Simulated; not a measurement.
InO₂H (Pnnm) from a database structure at its r2SCAN geometry, run in a plane-wave code at 3 levels of theory. Calculated for a static, non-magnetic cell.

The PBE+SOC input:
```yaml
crystal:
  lattice:
    - [4.519431783, 0.0, 0.0]
    - [0.0, 5.2723182851, 0.0]
    - [0.0, 0.0, 3.2855747608]
  atoms:
    - { symbol: In, position: [0.5, 0.5, 0.5] }
    - { symbol: In, position: [0.0, 0.0, 0.0] }
    - { symbol: H, position: [0.5, 0.0, 0.5] }
    - { symbol: H, position: [0.0, 0.5, 0.0] }
    - { symbol: O, position: [0.2796867433, 0.8692956564, 0.5] }
    - { symbol: O, position: [0.7203132567, 0.1307043436, 0.5] }
    - { symbol: O, position: [0.2203132567, 0.3692956564, 0.0] }
    - { symbol: O, position: [0.7796867433, 0.6307043436, 0.0] }
kpoints:
  mp_grid: { grid: [6, 6, 8] }
  band_path:
    path:
      - [0.0, 0.0, 0.0]
      - [0.5, 0.0, 0.0]
      - [0.5, 0.5, 0.0]
      - [0.0, 0.5, 0.0]
      - [0.0, 0.0, 0.5]
      - [0.5, 0.0, 0.5]
      - [0.5, 0.5, 0.5]
      - [0.0, 0.5, 0.5]
    npoints: 1
hamiltonian:
  xc: pbe
scf:
  occupations: { method: fixed }
  n_extra_bands: 12
magnetization:
  noncollinear: true
  spin_orbit: true
output:
  forces: true
  stress: true
  eigenvalues: true
```

Main results, then, where recorded, the levels near the gap in eV from the Fermi energy (columns number the bands from 0), one row a point of the path (Γ, X, S, Y, Z, U, R, T):
```
Crystal: 8 atoms, lattice volume = 78.288 Å³
Symmetry: 8 space group operations + 8 with time reversal
Magnetic group: BNS 58.394 (UNI 492)
```
```
Basis set: ecut = 420 eV, 1533 PW (Γ)
k-points: 80 of 288
SCF converged after 8 iterations
Free energy (F): -13501.919583 eV
Fermi energy:    7.654497 eV
--- Forces (eV/Å), atoms counted from 1 ---
  atom   1  In      0.00000      0.00000      0.00000
  atom   2  In      0.00000      0.00000      0.00000
  atom   3  H       0.00000      0.00000      0.00000
  atom   4  H       0.00000      0.00000      0.00000
  atom   5  O       0.01939    -0.01387      0.00000
  atom   6  O     -0.01939      0.01387      0.00000
  atom   7  O     -0.01939    -0.01387      0.00000
  atom   8  O       0.01939      0.01387      0.00000
--- Stress (GPa, compression-positive) ---
        6.095417       0.000000       0.000000
        0.000000       6.426533       0.000000
        0.000000       0.000000       6.243082
  P = ⅓ Tr σ = 6.2550 GPa (62.550 kbar)
```
```tsv
band_42	band_43	band_44	band_45	band_46	band_47	band_48	band_49	band_50	band_51	band_52	band_53	band_54	band_55	band_56	band_57
-0.374	-0.374	-0.273	-0.273	-0.201	-0.201	-0.072	-0.072	0.000	0.000	2.102	2.102	6.903	6.903	7.289	7.289
-0.920	-0.920	-0.568	-0.568	-0.568	-0.568	-0.462	-0.462	-0.462	-0.462	4.828	4.828	4.828	4.828	7.127	7.127
-1.331	-1.331	-0.552	-0.552	-0.552	-0.552	-0.201	-0.201	-0.201	-0.201	5.855	5.855	5.855	5.855	6.644	6.644
-1.806	-1.806	-0.684	-0.684	-0.684	-0.684	-0.034	-0.034	-0.034	-0.034	4.947	4.947	4.947	4.947	9.276	9.276
-1.755	-1.755	-1.643	-1.643	-1.643	-1.643	-0.390	-0.390	-0.390	-0.390	6.575	6.575	6.575	6.575	9.331	9.331
-2.837	-2.837	-0.621	-0.621	-0.594	-0.594	-0.166	-0.166	-0.151	-0.151	6.776	6.776	6.788	6.788	9.042	9.042
-1.393	-1.393	-1.113	-1.113	-1.113	-1.113	-0.469	-0.469	-0.469	-0.469	6.116	6.116	6.116	6.116	8.870	8.870
-2.103	-2.103	-0.480	-0.480	-0.476	-0.476	-0.123	-0.123	-0.120	-0.120	6.849	6.849	6.856	6.856	7.503	7.503
```

With PBE+SOC the gap is 2.10 eV and direct, at Γ.

Task: In the first input these blocks are replaced (the band path and keys that only write files left aside):
```yaml
kpoints:
  mp_grid: { grid: [4, 4, 4] }
hamiltonian:
  xc: hse06
scf:
  occupations: { method: fixed }
  n_extra_bands: 6
```
(magnetization left out)
What comes out?

Result:
```
Basis set: ecut = 420 eV, 1533 PW (Γ)
k-points: 27 of 64
Exchange kernel: α = 0.2500, screened, ω = 0.2079 Å⁻¹, Wigner–Seitz truncation, v(0) = 1030.4989 eV·Å³, q-mesh 4×4×4
hybrid outer 1: dexx = +2.729e-2 eV, tail = 5.11e-5 eV
hybrid outer 2: dexx = +6.498e-7 eV, tail = 1.04e-8 eV, Δε = 3.02e-3 eV, ΔF = 5.99e-3 eV/Å
hybrid SCF converged: 2 outer / 11 inner (+2 warm-up)
Free energy (F): -13505.211913 eV
Fermi energy:    6.482398 eV
--- Forces (eV/Å), atoms counted from 1 ---
  atom   1  In      0.00000      0.00000      0.00000
  atom   2  In      0.00000      0.00000      0.00000
  atom   3  H       0.00000      0.00000      0.00000
  atom   4  H       0.00000      0.00000      0.00000
  atom   5  O       0.07660      0.08958      0.00000
  atom   6  O     -0.07660    -0.08958      0.00000
  atom   7  O     -0.07660      0.08958      0.00000
  atom   8  O       0.07660    -0.08958      0.00000
--- Stress (GPa, compression-positive) ---
       -1.468536       0.000000       0.000000
        0.000000      -0.928931       0.000000
        0.000000       0.000000      -0.554593
  P = ⅓ Tr σ = -0.9840 GPa (-9.840 kbar)
```
```tsv
band_21	band_22	band_23	band_24	band_25	band_26	band_27	band_28
-0.371	-0.238	-0.194	-0.077	0.000	3.680	8.768	9.004
-0.939	-0.564	-0.564	-0.487	-0.487	6.542	6.542	8.817
-1.410	-0.595	-0.595	-0.206	-0.206	7.705	7.705	8.330
-1.930	-0.685	-0.685	-0.027	-0.027	6.648	6.648	11.108
-1.836	-1.733	-1.733	-0.396	-0.396	8.495	8.495	11.229
-3.008	-0.631	-0.631	-0.141	-0.141	8.715	8.715	11.012
-1.418	-1.141	-1.141	-0.500	-0.500	7.958	7.958	10.634
-2.238	-0.471	-0.471	-0.123	-0.123	8.812	8.812	9.333
```
HSE06 gives a direct gap of 3.68 eV at Γ. With the atoms held, the mean pressure is -1.0 GPa (compression positive). The stress of a hybrid is loosely converged here.

Task: In the first input these blocks are replaced (the band path and keys that only write files left aside):
```yaml
kpoints:
  mp_grid: { grid: [4, 4, 4] }
hamiltonian:
  xc: pbe0
scf:
  occupations: { method: fixed }
  n_extra_bands: 6
```
(magnetization left out)
What comes out?

Result:
```
Basis set: ecut = 420 eV, 1533 PW (Γ)
k-points: 27 of 64
hybrid outer 1: dexx = +3.611e-2 eV, tail = 5.91e-5 eV
hybrid outer 2: dexx = +6.683e-7 eV, tail = 1.68e-8 eV, Δε = 3.43e-3 eV, ΔF = 5.33e-3 eV/Å
hybrid SCF converged: 2 outer / 10 inner (+2 warm-up)
Free energy (F): -13504.189363 eV
Fermi energy:    6.083724 eV
--- Forces (eV/Å), atoms counted from 1 ---
  atom   1  In      0.00000      0.00000      0.00000
  atom   2  In      0.00000      0.00000      0.00000
  atom   3  H       0.00000      0.00000      0.00000
  atom   4  H       0.00000      0.00000      0.00000
  atom   5  O       0.07116      0.08462      0.00000
  atom   6  O     -0.07116    -0.08462      0.00000
  atom   7  O     -0.07116      0.08462      0.00000
  atom   8  O       0.07116    -0.08462      0.00000
--- Stress (GPa, compression-positive) ---
       -1.568179       0.000000       0.000000
        0.000000      -1.070004       0.000000
        0.000000       0.000000      -0.693191
  P = ⅓ Tr σ = -1.1105 GPa (-11.105 kbar)
```
```tsv
band_21	band_22	band_23	band_24	band_25	band_26	band_27	band_28
-0.364	-0.230	-0.193	-0.078	0.000	4.396	9.536	9.750
-0.945	-0.564	-0.564	-0.487	-0.487	7.299	7.299	9.559
-1.417	-0.596	-0.596	-0.206	-0.206	8.479	8.479	9.072
-1.939	-0.688	-0.688	-0.027	-0.027	7.409	7.409	11.864
-1.850	-1.742	-1.742	-0.402	-0.402	9.273	9.273	11.994
-3.029	-0.637	-0.637	-0.143	-0.143	9.495	9.495	11.772
-1.426	-1.146	-1.146	-0.506	-0.506	8.726	8.726	11.384
-2.251	-0.475	-0.475	-0.123	-0.123	9.592	9.592	10.086
```
With PBE0 the gap is 4.40 eV and direct, at Γ. With the atoms held, the mean pressure is -1.1 GPa (compression positive). (The program warns that its thresholds are loose for a hybrid's stress.)

The hybrids run on coarser meshes, which limits their stresses and small splittings of levels.

Totals of different functionals, or with and without spin-orbit coupling, can't be compared.

Only the levels marked +SOC include spin-orbit coupling.

Timing: 6 timed runs behind this (inputs of 8 atoms) needed 6.4 to 68 s of wall time each (median 32 s), on 4 threads of Arm Neoverse V1. For example: PBE band structure, 6.4 s; PBE relaxation, 16 s; r2SCAN relaxation, 30 s; HSE06 single point, 68 s; PBE0 single point, 68 s. Launch command: `dft run input.yaml --threads 4 --pin off --max-ram 5529MiB --backend cpu --events-out ev --progress --plain --runs-dir out`. This isn't a like-for-like benchmark. The hosts were shared, and the program was a development build.
